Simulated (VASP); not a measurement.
The system is MgRh2O4.

```
Mg Rh O
1.0
     0.00000    4.26500    4.26500
     4.26500    0.00000    4.26500
     4.26500    4.26500    0.00000
Mg Rh O
2 4 8
Direct
  0.50000 0.50000 0.50000
  0.75000 0.75000 0.75000
  0.12500 0.12500 0.12500
  0.62500 0.12500 0.12500
  0.12500 0.12500 0.62500
  0.12500 0.62500 0.12500
  0.88468 0.88468 0.88468
  0.90405 0.36532 0.36532
  0.88468 0.88468 0.34595
  0.36532 0.90405 0.36532
  0.34595 0.88468 0.88468
  0.36532 0.36532 0.36532
  0.88468 0.34595 0.88468
  0.36532 0.36532 0.90405
```

Base run:

* Program: VASP 6.6.1
* Functional: PBE
* Potentials or basis: VASP PAW PBE potentials, release 64 (Mg, Rh_pv, O)
* Cutoff: 520 eV
* k mesh: 4 × 4 × 4
* Occupations: fermi-dirac, width 0.02 eV
* Spin: no spin polarisation

Its results: band gap on the k mesh 1.13 eV, direct; pressure 6.0 GPa; largest force 0.020 eV/Å.

The run is repeated on the same cell with these changes: further incar settings from ALGO = Fast; EDIFF = 1e-07; NBANDS = 69 to ALGO = Fast; EDIFF = 1e-08; NBANDS = 69; dispersion from none to D3(BJ). What comes out?

Band gap on the k mesh 1.13 eV, direct; pressure 2.3 GPa; largest force 0.025 eV/Å.

A k mesh can miss the band edges.

Run times: of two timed runs behind this (inputs of 14 atoms), the shorter needed 75 s of wall time and the longer 79 s, on one MPI rank of Intel Xeon 6975P-C (Granite Rapids). Of these: PBE single point, 75 s. Launch command: `mpirun -np 1 vasp_std > vasp.out`. The hosts were shared, so the times are rough.
